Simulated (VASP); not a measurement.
Here is a VASP 6.6.1 calculation.

Contents of INCAR:

```
PREC = Accurate ; ENCUT = 600
EDIFF = 1E-6 ; ISMEAR = 0
SIGMA = 0.02 ; LREAL = F
LASPH = T ; NELM = 80
ALGO = Normal ; ISIF = 3
LWAVE = F ; LCHARG = F
GGA = PE ; IBRION = 2
NSW = 100 ; EDIFFG = -0.01
```

The input KPOINTS:

```
regular mesh
0
Gamma
  6 6 6
```

Contents of POSCAR:

```
MgZrF6
1.0
    0.0000000000      3.9880166100      3.9880166100
    3.9880166100      0.0000000000      3.9880166100
    3.9880166100      3.9880166100      0.0000000000
Mg Zr F
1 1 6
Direct
    0.5000000000      0.5000000000      0.5000000000
    0.0000000000      0.0000000000      0.0000000000
    0.7476230900      0.2523769100      0.2523769100
    0.2523769100      0.7476230900      0.7476230900
    0.2523769100      0.7476230900      0.2523769100
    0.7476230900      0.2523769100      0.7476230900
    0.2523769100      0.2523769100      0.7476230900
    0.7476230900      0.7476230900      0.2523769100
```

Potentials or basis: VASP PAW PBE potentials, release 64 (Mg, Zr_sv, F).

Run with:

```console
$ cat potpaw_PBE.64/Mg/POTCAR potpaw_PBE.64/Zr_sv/POTCAR potpaw_PBE.64/F/POTCAR > POTCAR
$ mpirun -np 1 vasp_std > vasp.out
```

Question: Estimate the band gap on the k mesh.

Answer: 6.78 eV, direct.

Question: Predict the relaxed volume.

Answer: 16.31 Å³/atom.

Question: Estimate the relaxed cell.

Answer: a = 5.693 Å, b = 5.693 Å, c = 5.693 Å, α = 60.00°, β = 60.00°, γ = 60.00°.

Final structure:
```
Mg Zr F
1.0
     0.00000    4.02582    4.02582
     4.02582    0.00000    4.02582
     4.02582    4.02582    0.00000
Mg Zr F
1 1 6
Direct
  0.50000 0.50000 0.50000
  0.00000 0.00000 0.00000
  0.74846 0.25154 0.25154
  0.25154 0.74846 0.74846
  0.25154 0.74846 0.25154
  0.74846 0.25154 0.74846
  0.25154 0.25154 0.74846
  0.74846 0.74846 0.25154
```

A k mesh can miss the band edges. A hybrid or GW would open this gap; PBE tends to underestimate it.

Time and hardware: the PBE cell relaxation behind this (8 atoms in its input) took 6.7 min of wall time on one MPI rank of Intel Xeon Platinum 8488C (Sapphire Rapids). The host was shared with other jobs, which can slow a run.
